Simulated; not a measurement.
## EuP (Fm-3m): the volume from the results

The reference geometry is a structure from the Materials Project; nothing is relaxed.

Functional, mesh and filling: PBE, 8×8×8 k mesh, Fermi–Dirac smearing of 0.05 eV. PAW means the program on its default frozen-core files. Site moments are integrated in spheres about the atoms.

The input and its command:

```yaml
crystal:
  lattice:
    - [0.0, 2.9580733393, 2.9580733393]
    - [2.9580733393, 0.0, 2.9580733393]
    - [2.9580733393, 2.9580733393, 0.0]
  atoms:
    - { symbol: Eu, position: [0.0, 0.0, 0.0], spin: 7.0 }
    - { symbol: P, position: [0.5, 0.5, 0.5] }
magnetization:
  spin_polarized: true
kpoints:
  mp_grid: { grid: [8, 8, 8] }
scf:
  occupations: { method: fermi_dirac, width: 0.05 }
hamiltonian:
  xc: pbe
  pseudopotentials: { kind: paw }
output:
  forces: true
  stress: true
  eigenvalues: true
  populations: true
```

Command: `dft run input.yaml --threads 1 --pin off --max-ram 3072MiB --backend cpu --events-out ev --progress --plain --runs-dir out`

The cell is scaled evenly, and every run starts from the same moments. Some of the runs:

| V/V₀ | cell moment (μB) | largest site moment (μB) | F − F(V₀) (meV/atom) | pressure (GPa) |
| --- | --- | --- | --- | --- |
| 0.76 | 6.21 | 6.22 | 321 | 23.2 |
| 0.94 | 6.22 | 6.37 | 2 | 2.1 |
| 1.06 | 6.23 | 6.45 | 28 | -4.1 |

Problem. Another run of the series gave cell moment (μB) = 6.22, largest site moment (μB) = 6.27, F − F(V₀) (meV/atom) = 144, pressure (GPa) = 13.8. At which V/V₀ was it made?
A. 0.88
B. 0.82
C. 1.12
D. 0.7
E. 1.2

Solution. B. V/V₀ = 0.82.

Problem. Another run of the series gave cell moment (μB) = 6.24, largest site moment (μB) = 6.53, F − F(V₀) (meV/atom) = 168, pressure (GPa) = -7.7. At which V/V₀ was it made?
A. 0.82
B. 0.88
C. 1.12
D. 0.7
E. 1.2

Solution. E. V/V₀ = 1.2.

The whole series:

```
V/V₀  cell moment (μB)  largest site moment (μB)  F − F(V₀) (meV/atom)  pressure (GPa)
 0.7              6.19                      6.15                   605            36.2
0.76              6.21                      6.22                   321            23.2
0.82              6.22                      6.27                   144            13.8
0.88              6.22                      6.32                    45             7.0
0.94              6.22                      6.37                     2             2.1
   1              6.22                      6.41                     0            -1.5
1.06              6.23                      6.45                    28            -4.1
1.12              6.23                      6.48                    78            -6.0
 1.2              6.24                      6.53                   168            -7.7
```

Without U a semilocal functional puts the f levels too near the Fermi level, which can change moments and the order of magnetic states; site and cell moments are spin moments. Under strong compression frozen cores are worth checking against an all-electron run. Spin–orbit coupling is left out although heavy atoms are present. With open f shells a run can end in a state that isn't the lowest. None of this fixes the real material's magnetic order: only patterns that fit the cell were computed, at zero temperature, with a functional that can overstate moments.

Timing: 9 timed runs behind this (inputs of 2 atoms) took 5.5 to 8.2 s of wall time each (median 6 s), on one thread of Arm Neoverse V1. The hosts were shared with other jobs. The program was a development build.
